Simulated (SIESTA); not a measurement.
TaRu:

```
Ta Ru
1.0
     3.18700    0.00000    0.00000
     0.00000    3.18700    0.00000
     0.00000    0.00000    3.18700
Ta Ru
1 1
Direct
  0.50000 0.50000 0.50000
  0.00000 0.00000 0.00000
```

Base run:

| Item | Value |
| --- | --- |
| Program | SIESTA 5.4.2 |
| Functional | PBEsol |
| Potentials or basis | PseudoDojo 0.4 standard (PBEsol files) |
| Basis | DZ (energy shift 0.003 Ry; two zetas on semicore shells) |
| Grid cutoff | 800 Ry |
| Energy shift | 0.003 Ry |
| k mesh | 8 × 8 × 8 |
| Occupations | fermi-dirac, width 0.05 eV |
| Spin | no spin polarisation |

Its results: band gap on the k mesh none (metal or under the smearing width); pressure -11.4 GPa.

Question: After a change of settings the same cell gave: band gap on the k mesh none (metal or under the smearing width); pressure -9.3 GPa. Which change was it?
A. basis from DZ (energy shift 0.003 Ry; two zetas on semicore shells) to SZP (energy shift 0.003 Ry)
B. basis from DZ (energy shift 0.003 Ry; two zetas on semicore shells) to SZ (energy shift 0.003 Ry)
C. basis from DZ (energy shift 0.003 Ry; two zetas on semicore shells) to TZDP (energy shift 0.003 Ry; two zetas on semicore shells)

Answer: C.

Caveats: short orbitals over semicore shells can move pressures by several GPa; spin-orbit coupling is left out, which moves the levels of the heavy elements; the basis of atomic orbitals isn't converged, which shifts pressures, moduli and gaps; the basis has no polarisation orbitals (some runs).

Cost: 6 timed runs behind this (PBEsol band structure; inputs of 2 atoms) took 27 s to 3.2 min of wall time each (median 86 s), on one thread of Arm Neoverse V1. Launch command of the longest: `siesta < TaRu.fdf > TaRu.out 2>&1`. The hosts were shared, so the times are rough.
